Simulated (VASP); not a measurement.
A calculation with VASP 6.6.1 of KCaF3 (native input, structure from a POSCAR):

INCAR

```
  ALGO = Fast
  EDIFF = 1E-6
  ENCUT = 500
  GGA = PE
  ISIF = 2
  ISMEAR = 0
  LASPH = True
  LCHARG = True
  LELF = True
  LREAL = False
  LVHAR = True
  LWAVE = False
  NELM = 100
  PREC = Accurate
  SIGMA = 0.05
```

Contents of KPOINTS:

```
k-points
0
Gamma
  6 6 6
```

Contents of POSCAR:

```
KCaF3
4.4817
    1.000005801370      0.000000000000      0.000000000000
    0.000000000000      1.000005801370      0.000000000000
    0.000000000000      0.000000000000      1.000005801370
Ca K F
1 1 3
Direct
    0.0000000000      0.0000000000      0.0000000000
    0.5000000000      0.5000000000      0.5000000000
    0.5000000000      0.0000000000      0.0000000000
    0.0000000000      0.0000000000      0.5000000000
    0.0000000000      0.5000000000      0.0000000000
```

Potentials or basis: VASP PAW PBE potentials, release 64 (Ca_pv, K_pv, F).

The run is started by

```bash
$ cat potpaw_PBE.64/Ca_pv/POTCAR potpaw_PBE.64/K_pv/POTCAR potpaw_PBE.64/F/POTCAR > POTCAR
$ mpirun -np 1 vasp_std > vasp.out
```

The cell comes from a database or a generator and needn't be the stable form of this composition.

Task: Write the same calculation in another form: ASE script, structure typed inline.

Result: As run:

run.py

```python
from ase import Atoms
from ase.calculators.vasp import Vasp
from ase.dft.bandgap import bandgap

atoms = Atoms(
    ['Ca', 'K', 'F', 'F', 'F'],
    cell=[[4.481726, 0.0, 0.0], [0.0, 4.481726, 0.0], [0.0, 0.0, 4.481726]],
    scaled_positions=[[0.0, 0.0, 0.0], [0.5, 0.5, 0.5], [0.5, 0.0, 0.0], [0.0, 0.0, 0.5], [0.0, 0.5, 0.0]],
    pbc=True,
)
calc = Vasp(
    directory='calc',
    xc='pbe',
    pp='PBE',
    setups='minimal',
    prec='Accurate',
    encut=500,
    ediff=1e-06,
    ismear=0,
    sigma=0.05,
    lreal=False,
    lasph=True,
    nelm=80,
    algo='Normal',
    isif=2,
    lwave=False,
    lcharg=False,
    kpts=[6, 6, 6],
    gamma=True,
)
atoms.calc = calc

print('energy (eV):', atoms.get_potential_energy())
print('free energy (eV):', atoms.get_potential_energy(force_consistent=True))
print('forces (eV/A):')
print(atoms.get_forces())
print('stress (eV/A^3, Voigt):', atoms.get_stress())
print('Fermi level (eV):', calc.get_fermi_level())
gap, top, bottom = bandgap(calc)
print('band gap (eV):', gap, 'from (spin, k, band)', top, 'to', bottom)
```

Potentials or basis: VASP PAW PBE potentials, release 64 (Ca_pv, K_pv, F).

Command:

```bash
$ python run.py
```

Both were run:

|  | native input, structure from a POSCAR | ASE script, structure typed inline |
| --- | --- | --- |
| Pressure | -0.4 GPa | -0.4 GPa |
| Band gap on the k mesh | 6.12 eV, indirect (least direct gap 6.30 eV) | 6.12 eV, indirect (least direct gap 6.30 eV) |

Keys that steer only the numerical path or the files written may differ.

Cost: of two timed runs behind this (PBE single point; inputs of 5 atoms), the shorter needed 43 s of wall time and the longer 45 s, on one MPI rank of Intel Xeon Platinum 8488C (Sapphire Rapids). The hosts were shared with other jobs.
